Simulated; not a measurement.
## Will it converge? Li2O

Li2O is taken as an experimental structure (space group Fm-3m), 3 atoms in the cell. Source: COD entry 4121514; it may be a high-temperature, high-pressure or metastable form.

```xyz
3
Lattice="0.0000 2.3070 2.3070 2.3070 0.0000 2.3070 2.3070 2.3070 0.0000" Properties=species:S:1:pos:R:3 pbc="T T T"
Li    1.1535    1.1535    1.1535
Li    3.4605    3.4605    3.4605
O     2.3070    2.3070    2.3070
```

Atoms are numbered from 1 in the order listed.

Computed with DFT, PBE, PAW, plane waves, scalar-relativistic.

- Plane-wave cutoff: 420 eV
- k-point mesh: 8×8×8 (Γ-centred)
- Occupations: Fermi–Dirac smearing, 0.1 eV
- Spin: off

The starting density is a sum of atomic densities corrected by a trained network, so it is already close to self-consistency.

Gaps of semilocal functionals run low against measured ones.

Default run: converged in 6 iterations, with a gap of 5.00 eV on the k-mesh. The search for lower states is off, and runs that name a mixer don't switch to direct minimisation.

(1) Change to linear mixing, β 1.0, Kerker (limit 40 iterations). Does it converge, and to what?

(2) What happens with Broyden, β 0.3, preconditioner Resta (limit 40 iterations)?

(3) What happens with linear mixing, β 0.7, no preconditioner (limit 40 iterations)?

(4) Outcome with direct minimisation (limit 150 iterations)?

(5) Rank these settings by the iterations they needed, fewest first.
A. MSR1 mixing, preconditioner Kerker
B. Broyden, β 0.3, preconditioner Resta
C. Anderson, β 1.0, history 8, no preconditioner
D. direct minimisation
E. linear mixing, β 0.3, no preconditioner

Results:

(1) Not converged after 40 iterations. The residual grows instead of falling: it starts at 1.1e-05 eV and lies around 4e-03 eV in the last third of the run, so the iteration is unstable (each step overshoots).

(2) Converged in 7 iterations: the same free energy.

(3) Not converged after 40 iterations. The residual grows instead of falling: it starts at 1.1e-05 eV and lies around 9e+01 eV in the last third of the run, so the iteration is unstable (each step overshoots).

(4) Converged in 4 iterations: the same free energy.

(5) D (4), C (5), A (6), B (7), E (9).

Cost: 8 timed runs behind this (inputs of 3 atoms; 2 unconverged or failed) lasted 1.1 to 3.8 s of wall time each (median 1.1 s), on 2 threads (processor not recorded). The program was a development build.
